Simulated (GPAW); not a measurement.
Runs of GPAW 26.7.0 on InGaAs2. The structure is tetragonal, space group P-4m2 (No. 115). Conventional cell: a = 4.225 Å, b = 4.225 Å, c = 5.962 Å, α = 90.00°, β = 90.00°, γ = 90.00°. In (site symmetry -4m2) is surrounded by 4 As at 2.65 Å. As (site symmetry 2mm) has 2 Ga at 2.52 Å and 2 In at 2.65 Å as nearest neighbours. Around Ga (site symmetry -4m2) lie 4 As at 2.52 Å. The cell comes from a database or a generator and needn't be the stable form of this composition.

```tsv
task	level	potentials or basis	cell	k mesh	cutoff (eV)	maxiter	band path	band points	optimizer	fmax	gap on the mesh (eV)	pressure (GPa)	relaxed volume (Å³/atom)	largest force (eV/Å)
band structure	LDA	the program's PAW data sets (release 1.2.1) made for this functional, pw	as given	5 × 5 × 4	600	150	GXMGZRAZ,XR,MA	60	-	-	-	-4.1	-	0.06
relaxation of cell and atoms	PBEsol	PAW data sets generated in the run's folder for this functional, pw	relaxed	6 × 6 × 4	600	150	-	-	BFGS	0.02 eV/Å	none	0.0	25.50	-
single point	LDA	the program's PAW data sets (release 1.2.1) made for this functional, pw	as given	5 × 5 × 4	450	120	-	-	-	-	none	-4.6	-	0.06
relaxation of cell and atoms	PBEsol+D3	PAW data sets generated in the run's folder for this functional, pw	relaxed	6 × 6 × 4	600	150	-	-	BFGS	0.02 eV/Å	none	0.0	25.00	-
relaxation of cell and atoms	PBEsol+D3(BJ)+ATM	PAW data sets generated in the run's folder for this functional, pw	relaxed	6 × 6 × 4	600	150	-	-	BFGS	0.02 eV/Å	none	0.0	24.81	-
band structure	PBEsol	PAW data sets generated in the run's folder for this functional, pw	as given	5 × 5 × 4	600	150	GXMGZRAZ,XR,MA	60	-	-	-	(b)	-	0.04
relaxation of cell and atoms	PBEsol+D4	PAW data sets generated in the run's folder for this functional, pw	relaxed	6 × 6 × 4	600	150	-	-	BFGS	0.02 eV/Å	none	0.0	24.97	-
relaxation of cell and atoms	PBEsol+D3(BJ)	PAW data sets generated in the run's folder for this functional, pw	relaxed	6 × 6 × 4	600	150	-	-	BFGS	0.02 eV/Å	none	0.0	24.73	-
single point	PBEsol	PAW data sets generated in the run's folder for this functional, pw	as given	6 × 6 × 5	600	150	-	-	-	-	none	(a)	-	0.05
```

Alike in all rows: no spin polarisation; smearing fermi-dirac 0.05 eV.

Task: Fill in the values left out.

Result: (a) -2.5; (b) -2.4.

Caveats: the real-space grid changes only in steps as the cell moves (some runs); pairwise dispersion overbinds metals, which lowers pressure and volume (some runs); the cutoff is short for stress and forces, so pressures can be off by a GPa or more (some runs).

A k mesh can miss the band edges, and the runs leave out spin-orbit coupling on As, Ga, In.

A gap of «none» marks a metal or a gap under the smearing width.

Not every run made on this cell is shown here.

Timing: 9 timed runs behind this (inputs of 4 atoms) took 19 s to 3.6 min of wall time each (median 3.2 min), on one thread of various AMD EPYC and Arm Neoverse processors. Among them: LDA single point, 19 s; PBEsol single point, 37 s; PBEsol band structure, 85 s; PBEsol+D3(BJ) cell relaxation, 3.2 min; PBEsol+D4 cell relaxation, 3.4 min; PBEsol cell relaxation, 3.6 min. This isn't a like-for-like benchmark. The hosts were shared with other jobs, which can slow a run.
